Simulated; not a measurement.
The system is NiSe (Sederholmite).

```xyz
4
Lattice="3.6613 0.0000 0.0000 -1.8307 3.1708 0.0000 0.0000 0.0000 5.3562" Properties=species:S:1:pos:R:3 pbc="T T T"
Se    1.8307    1.0569    4.0171
Se    0.0000    2.1139    1.3391
Ni    0.0000    0.0000    2.6781
Ni    0.0000    0.0000    0.0000
```

Program: an electronic-structure code. Alike in all runs: potentials or basis built-in PAW; spin collinear, ferromagnetic start; cell as given; k mesh 8 × 8 × 5; smearing fermi-dirac 0.05 eV.

Q: Order these runs on this cell by their pressure, lowest first.
A. level LDA+U; U Ni d U = 5.3 eV; cutoff (eV) 420; points for each segment of the path 14; hubbard projectors ortho-atomic (the default); double counting fll (the default)
B. level r2SCAN; cutoff (eV) 500
C. level PBEsol; cutoff (eV) 420; points for each segment of the path 14

A: C (-6.3 GPa), A (-2.9 GPa), B (3.7 GPa).

Caveats: the PAW data sets come from PBE, with cores solved anew for the run's functional, which leaves a small shift of forces and pressure; the starting moments weren't kept; the magnetic or orbital state may not be the lowest (some runs).

Runs at the PBE level aren't shown here.

Timing: 3 timed runs behind this (inputs of 4 atoms) took 16 s to 2.7 min of wall time each, on 2 threads of Arm Neoverse V1 or Arm Neoverse V2. For example: PBEsol band structure, 16 s; LDA+U band structure, 2.7 min. The times give a sense of scale, and aren't a controlled comparison. The hosts were shared, so the times are rough. The program was a development build.
